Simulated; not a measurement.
# KFe2Se2 (I4/mmm): reference runs

Reference runs on KFe2Se2: the cell as given and a disturbed copy.

Everything below comes from runs of the program. Logs are shortened: lines on timing, memory, paths and dates and some standing lists are left out, and cuts for length are marked.

### 1 Starting point

Symmetry: I4/mmm, No. 139, tetragonal system. Conventional cell: a = 3.784 Å, b = 3.784 Å, c = 14.906 Å, α = 90.00°, β = 90.00°, γ = 90.00°. Around Se (site symmetry 4mm) lie 4 Fe at 2.49 Å. Fe (site symmetry -4m2) is surrounded by 4 Se at 2.49 Å and 4 Fe at 2.68 Å. K (site symmetry 4/mmm) is surrounded by 8 Se at 3.40 Å and 4 K at 3.78 Å.

The cell is a database's computed one.

### 2 Single point, PBE, collinear spin, ferromagnetic start

Contents of input.yaml:

```yaml
crystal:
  lattice:
    - [-1.891779, 1.891779, 7.453237]
    - [1.891779, -1.891779, 7.453237]
    - [1.891779, 1.891779, -7.453237]
  atoms:
    - { symbol: Se, position: [0.358817, 0.358817, 0.0] }
    - { symbol: Se, position: [0.641183, 0.641183, 0.0] }
    - { symbol: Fe, position: [0.25, 0.75, 0.5], spin: 3.0 }
    - { symbol: Fe, position: [0.75, 0.25, 0.5], spin: 3.0 }
    - { symbol: K, position: [0.0, 0.0, 0.0] }
hamiltonian:
  xc: pbe
  pseudopotentials: { kind: paw }
magnetization:
  spin_polarized: true
kpoints:
  mp_grid: { grid: [10, 10, 10] }
scf:
  occupations: { method: fermi_dirac, width: 0.05 }
output:
  forces: true
  stress: true
  eigenvalues: true
```

Potentials or basis: built-in PAW.

The run is started by

```bash
> dft run input.yaml --threads 2 --pin off --max-ram 5120MiB --backend cpu --events-out ev --progress --plain --runs-dir out
```

Output:

```text
Warning: RAYON_NUM_THREADS=2 ignored (pool sized by the plan → 2); use --threads N
basis.fft_grid_basis auto: the FFT boxes are laid along the combinations [[1, 0, 1], [0, 1, 1], [0, 0, 1]] of the cell's own vectors, 3.784, 3.784 and 7.919 Å long. The dense box has 27×27×54 points. Along the cell's own vectors, as sized, it would have 54×54×54, 4.00 times as many. Of the 16 symmetry operations that the crystal satisfies within crystal.symmetry.tolerance (time reversal apart; of a slab, those that keep its plane) the dense box along the cell's own vectors carries 16, and the one as laid loses 12 of those. basis.fft_grid_basis: typed keeps the cell's own vectors: state it where this run's energies or levels are differenced outside the engine with another run's, or held beside a run that keeps those vectors.
Engine: dft, x86_64-unknown-linux-gnu
Pseudopotentials: kind: paw
Pseudopotential: Se, paw, valence charge 16, recommended cutoff 420 eV (normal), Se.paw
Pseudopotential: Fe, paw, valence charge 16, recommended cutoff 420 eV (normal), Fe.paw
Pseudopotential: K, paw, valence charge 9, recommended cutoff 420 eV (normal), K.paw
Functional definition: PBE
  parameter kappa = 0.804
  parameter beta = 0.06672455060314922
  exchange = pbe_x(kappa = kappa, mu = beta*pi^2/3)
  correlation = pbe_c(beta = beta)
Crystal: 5 atoms, lattice volume = 106.695 Å³
Basis set: ecut = 420 eV, 2061 PW (Γ), FFT grids on a1+a3, a2+a3, a3, exchange–correlation on 54×54×108 points (8 copies of the dense FFT grid, shifted against one another)
Bands: 48, of which v1, the nominal top of the filled ones, is band 37 counted from 1 (36 counted from 0)
Symmetry: 16 space group operations
Space group: I4/mmm (ITA 139), of the structure as read, at distance tolerance 4.7e-5 Å
Magnetic group: BNS 139.531 (UNI 1191), of the structure as read, at distance tolerance 4.7e-5 Å
k-points: 102 of 1000
Non-local potential: Se, projectors of the file, l = 0: 2, l = 1: 2, l = 2: 3, l = 3: 1
Non-local potential: Fe, projectors of the file, l = 0: 3, l = 1: 2, l = 2: 3, l = 3: 1
Non-local potential: K, projectors of the file, l = 0: 3, l = 1: 2, l = 2: 2
PAW form: soft (Blöchl's): semilocal exchange-correlation on the pseudo side does not see the compensation charge
PAW one-centre angular grid: Se, 590 points (default); XC on 64 Gauss nodes
PAW one-centre angular grid: Fe, 590 points (default); XC on 64 Gauss nodes
PAW one-centre angular grid: K, 110 points (default); XC on 64 Gauss nodes
Initial density: superposition of atomic densities (chi_scale 0.1, normalization cell, long waves kept (reshape's long-wave potential 0.11 eV rms))
Starting moments: Σ|m| = 6 μB on 2 of 5 sites
Initial wavefunctions: pseudopotential atomic-orbital guess
Functional: x = pbe(κ = 0.804, μ = 0.2195149727645171), c = pbe(β = 0.06672455060314922)
SCF iter   1: F=—  HF=-21438.393514 eV  |F-HF|=—  |Δ(HF+E_count)|=         —  Δρ=4.50e-2 (↑4.50e-2 ↓3.41e-2)  dr2=7.75e0  dr2_m=1.63e-1  M=5.802 μB ∫|m|=5.888 μB  β_m=0.30  ethr=3.10e-3  ⟨swp⟩=7.6  Hψ=37507  notcnv=0  defer=11
Mixer restart at iter 1: flushing history
preconditioner: auto → Kerker (q_TF=auto, 2.561 Å⁻¹)  [metal: Δε(μ)=0.035 eV  Ē_g=9.767 eV  σ=0.050 eV  W_gap=0.17  n_scr=34 (ndim 8)  ℏωp=21.3 eV  f_vac=0.020  D(μ)=1.84/eV (n_scr^D=12)]
spin=Collinear: Kerker preconditioning applied to the charge; magnetization (m = ρ↑ − ρ↓) channel mixes plain (no charge-response kernel on spin).
SCF iter   2: F=—  HF=-21439.247164 eV  |F-HF|=—  |Δ(HF+E_count)|=   8.54e-1  Δρ=2.16e-2 (↑2.16e-2 ↓2.11e-2)  dr2=2.76e0  dr2_m=6.91e-2  M=5.855 μB ∫|m|=5.962 μB  β_m=0.43  ethr=3.10e-3  ⟨swp⟩=3.0  Hψ=17016  notcnv=0  defer=661
SCF iter   3: F=—  HF=-21439.458619 eV  |F-HF|=—  |Δ(HF+E_count)|=   2.11e-1  Δρ=1.07e-2 (↑9.76e-3 ↓1.07e-2)  dr2=7.88e-1  dr2_m=1.10e-2  M=5.871 μB ∫|m|=6.007 μB  β_m=0.54  ethr=3.10e-3  ⟨swp⟩=2.3  Hψ=13766  notcnv=0  defer=673
SCF iter   4: F=—  HF=-21439.329606 eV  |F-HF|=—  |Δ(HF+E_count)|=   1.29e-1  Δρ=4.66e-3 (↑4.54e-3 ↓4.66e-3)  dr2=6.13e-2  dr2_m=6.75e-4  M=5.948 μB ∫|m|=6.122 μB  β_m=0.77  ethr=1.08e-3  ⟨swp⟩=3.0  Hψ=17077  notcnv=0  defer=731
SCF iter   5: F=—  HF=-21439.357853 eV  |F-HF|=—  |Δ(HF+E_count)|=   2.82e-2  Δρ=3.65e-3 (↑1.46e-3 ↓3.65e-3)  dr2=2.61e-2  dr2_m=3.86e-3  M=6.043 μB ∫|m|=6.219 μB  β_m=0.89  ethr=8.39e-5  ⟨swp⟩=2.1  Hψ=13715  notcnv=0  defer=747
SCF iter   6: F=—  HF=-21439.359832 eV  |F-HF|=—  |Δ(HF+E_count)|=   1.98e-3  Δρ=6.98e-4 (↑6.98e-4 ↓6.58e-4)  dr2=5.41e-3  dr2_m=3.56e-6  M=6.041 μB ∫|m|=6.221 μB  β_m=0.82  ethr=3.58e-5  ⟨swp⟩=2.0  Hψ=17206  notcnv=0  defer=747
SCF iter   7: F=—  HF=-21439.358311 eV  |F-HF|=—  |Δ(HF+E_count)|=   1.52e-3  Δρ=6.73e-4 (↑3.18e-4 ↓6.73e-4)  dr2=1.42e-3  dr2_m=1.22e-4  M=6.038 μB ∫|m|=6.218 μB  β_m=0.91  ethr=7.40e-6  ⟨swp⟩=2.0  Hψ=15634  notcnv=0  defer=747
SCF iter   8: F=—  HF=-21439.358195 eV  |F-HF|=—  |Δ(HF+E_count)|=   1.15e-4  Δρ=2.24e-4 (↑2.24e-4 ↓1.72e-4)  dr2=4.06e-4  dr2_m=1.59e-6  M=6.033 μB ∫|m|=6.213 μB  β_m=0.93  ethr=1.94e-6  ⟨swp⟩=2.3  Hψ=14223  notcnv=0  defer=747
SCF iter   9: F=—  HF=-21439.358130 eV  |F-HF|=—  |Δ(HF+E_count)|=   6.56e-5  Δρ=9.24e-5 (↑8.43e-5 ↓9.24e-5)  dr2=5.68e-5  dr2_m=1.44e-7  M=6.030 μB ∫|m|=6.210 μB  β_m=0.96  ethr=5.56e-7  ⟨swp⟩=2.6  Hψ=15443  notcnv=0  defer=747
SCF iter  10: F=—  HF=-21439.358124 eV  |F-HF|=—  |Δ(HF+E_count)|=   5.24e-6  Δρ=5.89e-5 (↑4.08e-5 ↓5.89e-5)  dr2=8.62e-6  dr2_m=1.69e-7  M=6.028 μB ∫|m|=6.208 μB  β_m=0.90  ethr=7.78e-8  ⟨swp⟩=2.0  Hψ=12552  notcnv=0  defer=747
SCF iter  11: F=—  HF=-21439.358124 eV  |F-HF|=—  |Δ(HF+E_count)|=   8.93e-7  Δρ=3.51e-5 (↑1.85e-5 ↓3.51e-5)  dr2=4.71e-6  dr2_m=8.85e-8  M=6.029 μB ∫|m|=6.208 μB  β_m=0.81  ethr=1.18e-8  ⟨swp⟩=2.0  Hψ=16796  notcnv=0  defer=747
SCF iter  12: F=—  HF=-21439.358123 eV  |F-HF|=—  |Δ(HF+E_count)|=   9.80e-8  Δρ=2.38e-5 (↑7.77e-6 ↓2.38e-5)  dr2=1.69e-6  dr2_m=7.73e-8  M=6.029 μB ∫|m|=6.208 μB  β_m=0.90  ethr=6.46e-9  ⟨swp⟩=1.3  Hψ=9884  notcnv=0  defer=747
SCF iter  13: F=—  HF=-21439.358123 eV  |F-HF|=—  |Δ(HF+E_count)|=   1.01e-7  Δρ=5.15e-6 (↑4.97e-6 ↓5.15e-6)  dr2=1.44e-7  dr2_m=1.29e-10  M=6.029 μB ∫|m|=6.208 μB  β_m=0.78  ethr=2.32e-9  ⟨swp⟩=1.7  Hψ=10408  notcnv=0  defer=747
SCF iter  14: F=-21439.358123 eV  HF=-21439.358123 eV  |F-HF|=2.16e-9  |Δ(HF+E_count)|=   1.96e-8  Δρ=8.37e-7 (↑8.37e-7 ↓7.07e-7)  dr2=3.38e-9  dr2_m=1.46e-10  M=6.029 μB ∫|m|=6.208 μB  ethr=1.37e-10  ⟨swp⟩=8.7  Hψ=39432  notcnv=0
SCF 1 converged in 14 iterations: F = -21439.358123 eV  dr2 = 3.38e-9
SCF converged after 14 iterations
Magnetization: 6.0287 μB (39.5144 up, 33.4856 down)
Absolute magnetization: 6.2018 μB (∫|ρ↑−ρ↓|, with the PAW one-centre terms)
Spin contamination: 0.1242 ħ² per cell (⟨S²⟩ above its minimum at these occupations)
Per-site moments (μB) at R_I (Å): [(0.06048815604031386, 1.02794173285859), (0.060488156040313976, 1.0279417328585903), (2.8242591789635703, 1.02794173285859), (2.8242591789635703, 1.02794173285859), (0.022469715463319773, 1.4041215952901962)]
Free energy (F): -21439.358123 eV
Harris-Foulkes:  -21439.358123 eV  (|F-HF|=2.16e-9)
Internal energy: -21439.334487 eV  (E = F + TS)
E sigma→0 (E₀):  -21439.346305 eV
Entropy (-TS):   -0.023637 eV (-4.727 meV/atom)
Fermi energy:    9.672562 eV
--- Per-component energies (eV) ---
  E_band       = -1503.790489
  E_kinetic    = 1186.604242
  E_local      = -13840.918109  (includes V_loc(G=0)·N_el)
  E_nonlocal   = -728.001258
  E_hartree    = 6369.774362
  E_xc         = -576.682100
  E_vxc        = -661.348993  (∫ρ·V_xc dr)
  E_paw        = -7344.371388  (= ΣΔE_a)
  E_vpaw       = -199.679644  (= ΣTr[D̂ρ^β])
  E_aug_tail   = 0.000686  (compensation charges beyond the density's cutoff)
  E_ewald      = -6505.740921
  E_smearing   = -0.023637  (= −TS)
  E_closure    = -0.000000  (closes the sum)
  Σ components = -21439.358123   (vs F -21439.358123, Δ=0.00e0)
--- Forces (eV/Å), atoms counted from 1 ---
  atom   1  Se    -0.00000000     0.00000000     0.01595128
  atom   2  Se    -0.00000000    -0.00000000    -0.01595128
  atom   3  Fe     0.00000000    -0.00000000     0.00000000
  atom   4  Fe     0.00000000     0.00000000     0.00000000
  atom   5  K      0.00000000     0.00000000     0.00000000
  max |Σ_I F_I| component: 3.47e-18 eV/Å
--- Stress (GPa, compression-positive) ---
       -0.538784       0.000000       0.000000
        0.000000      -0.538784       0.000000
        0.000000      -0.000000      -0.192034
  P = ⅓ Tr σ = -0.4232 GPa (-4.232 kbar)
--- Band table (eV; the first three rows and the last of 204) ---
  k-point 0 ↑: bands = ["-78.8003", "-78.7773", "-44.9092", "-44.9092", "-44.8657", "-44.8424", "-44.8037", "-44.8037", "-38.1985", "-38.1979", "-38.1925", "-38.1925", "-38.1910", "-38.1910", "-38.1907", "-38.1907", "-38.1819", "-38.1819", "-21.1952", "-4.8865", "-4.6052", "-4.6052", "-4.3958", "-3.5353", "3.6440", "4.7553", "5.3866", "5.3866", "6.1922", "6.6231", "6.6231", "7.1680", "7.6107", "8.0543", "8.4216", "8.4216", "8.7579", "9.0241", "10.0910", "10.0910", "10.8623", "13.2027", "13.5433", "13.9422", "14.9814", "15.6809", "15.6809", "16.7694"]
  k-point 1 ↑: bands = ["-78.7992", "-78.7784", "-44.9104", "-44.8982", "-44.8646", "-44.8435", "-44.8151", "-44.8027", "-38.1984", "-38.1978", "-38.1925", "-38.1925", "-38.1910", "-38.1910", "-38.1908", "-38.1907", "-38.1819", "-38.1818", "-21.1909", "-4.8450", "-4.7061", "-4.6295", "-4.2298", "-3.5369", "3.8046", "4.8347", "5.1968", "5.4303", "6.2832", "6.3013", "6.5252", "7.1800", "7.5988", "7.9249", "7.9660", "8.2126", "9.0382", "9.0841", "9.5667", "9.7030", "11.6944", "13.7171", "14.0869", "14.1970", "15.1395", "15.6631", "15.7399", "16.4658"]
  k-point 2 ↑: bands = ["-78.7963", "-78.7813", "-44.9137", "-44.8694", "-44.8616", "-44.8464", "-44.8448", "-44.8002", "-38.1981", "-38.1977", "-38.1926", "-38.1926", "-38.1912", "-38.1910", "-38.1909", "-38.1907", "-38.1818", "-38.1817", "-21.1797", "-4.8098", "-4.7469", "-4.6927", "-3.9473", "-3.5251", "4.1769", "4.8493", "5.0593", "5.5375", "5.5721", "6.2991", "6.5071", "7.1445", "7.2904", "7.5273", "7.7568", "7.8338", "9.0167", "9.1334", "9.1602", "9.2070", "12.6893", "14.5953", "14.6454", "14.6763", "14.6995", "15.2311", "15.5633", "16.7587"]
  k-point 101 ↓: bands = ["-75.5594", "-75.5337", "-41.7364", "-41.7327", "-41.7327", "-41.7094", "-41.6099", "-41.6099", "-38.1823", "-38.1811", "-38.1790", "-38.1790", "-38.1775", "-38.1775", "-38.1770", "-38.1770", "-38.1706", "-38.1706", "-21.1832", "-4.9577", "-4.5910", "-4.5910", "-3.8991", "-3.7438", "4.4828", "5.2958", "6.5932", "6.5932", "7.2119", "7.2119", "8.1649", "8.9984", "9.5510", "9.9103", "10.9477", "10.9477", "11.3958", "11.6118", "11.7124", "11.7124", "12.4271", "13.1758", "13.7070", "14.5392", "15.4852", "16.2333", "16.2333", "16.9976"]
```

Wall time 28 s (2 threads of INTEL XEON PLATINUM 8581C at 2.10GHz (Emerald Rapids), shared host); peak memory 0.98 GiB.

Results:

```
Free energy            : -21439.3581 eV
Pressure               : -0.4 GPa
Largest force          : 0.016 eV/Å
Band gap on the k mesh : none (metal or under the smearing width)
Net moment             : 6.03 μB per cell
Absolute moment        : 6.20 μB per cell
Site moments           : Se +0.06; Fe +2.82; K +0.02 μB
```

Forces in eV/Å, atoms in the order of the input:
```
Se   0.000  0.000  0.016
Se   0.000  0.000 -0.016
Fe   0.000  0.000  0.000
Fe   0.000  0.000  0.000
K    0.000  0.000  0.000
```

Levels at points of the mesh, in eV from the Fermi level:
Spin up:
| k point | band 36 | band 37 | band 38 | band 39 | band 40 | band 41 | band 42 | band 43 | band 44 | band 45 |
| --- | --- | --- | --- | --- | --- | --- | --- | --- | --- | --- |
| (0.00, 0.00, 0.00) | -1.25 | -0.91 | -0.65 | 0.42 | 0.42 | 1.19 | 3.53 | 3.87 | 4.27 | 5.31 |
| (0.00, 0.00, -0.50) | -2.12 | -1.87 | -1.87 | -0.56 | -0.54 | 2.78 | 4.03 | 4.07 | 4.14 | 4.96 |
| (0.00, -0.50, 0.00) | -2.25 | -0.80 | -0.75 | 0.02 | 0.15 | 2.68 | 3.36 | 4.38 | 5.75 | 6.12 |
| (-0.50, -0.50, -0.50) | -1.23 | -1.23 | -0.65 | 0.39 | 0.39 | 2.63 | 3.12 | 3.67 | 4.39 | 5.43 |
Spin down:
```tsv
k point	band 31	band 32	band 33	band 34	band 35	band 36
(0.00, 0.00, 0.00)	-1.51	-0.59	0.14	0.27	1.26	1.26
(0.00, 0.00, -0.50)	-1.01	-0.99	-0.96	-0.88	0.81	0.83
(0.00, -0.50, 0.00)	-0.23	-0.23	-0.22	-0.14	0.47	0.47
(-0.50, -0.50, -0.50)	-1.51	-0.67	-0.12	0.24	1.28	1.28
```

Caveat: only a ferromagnetic start was run, and an antiferromagnetic order may lie lower in energy.

(Part 1 of 2 ends here.)
